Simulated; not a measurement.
AlN: the effect of functional

Crystal: AlN.

```xyz
4
Lattice="3.1741 0.0000 0.0000 -1.5870 2.7488 0.0000 0.0000 0.0000 5.0787" Properties=species:S:1:pos:R:3 pbc="T T T"
Al    1.5870    0.9163    2.5393
Al    0.0000    1.8325    0.0000
N     1.5870    0.9163    4.4692
N     0.0000    1.8325    1.9299
```

The cell isn't the ideal one: volume scaled by 1.06.

Alike in all runs:

```yaml
Program: an electronic-structure code
Task: single point
Potentials_or_basis: all-electron LAPW, scalar-relativistic
Basis_error_allowed: 0.002 eV/atom
k_mesh: 10 × 10 × 6
Occupations: fermi-dirac, width 0.05 eV
Spin: no spin polarisation
```

One run gave: gap on the mesh 4.36 eV; pressure -11.6 GPa; largest force 0.08 eV/Å. Which functional did it use?
A. LDA
B. r2SCAN
C. PBEsol

B.

```tsv
functional	cutoff	gap on the mesh (eV)	pressure (GPa)	largest force (eV/Å)
LDA	332 eV (chosen from the basis error)	3.73	-14.6	0.08
PBEsol	331 eV (chosen from the basis error)	3.64	-10.4	0.09
r2SCAN	331 eV (chosen from the basis error)	4.36	-11.6	0.08
```

A k mesh can miss the band edges.

Runs at the PBE level aren't shown here.

Wall time of the runs with 4 atoms in the input: PBEsol single point, 22 s; LDA single point, 24 s; r2SCAN single point, 25 s. They ran on 2 threads of AMD EPYC 7R43 (Zen 3). This isn't a like-for-like benchmark. The hosts were shared, and the program was a development build.
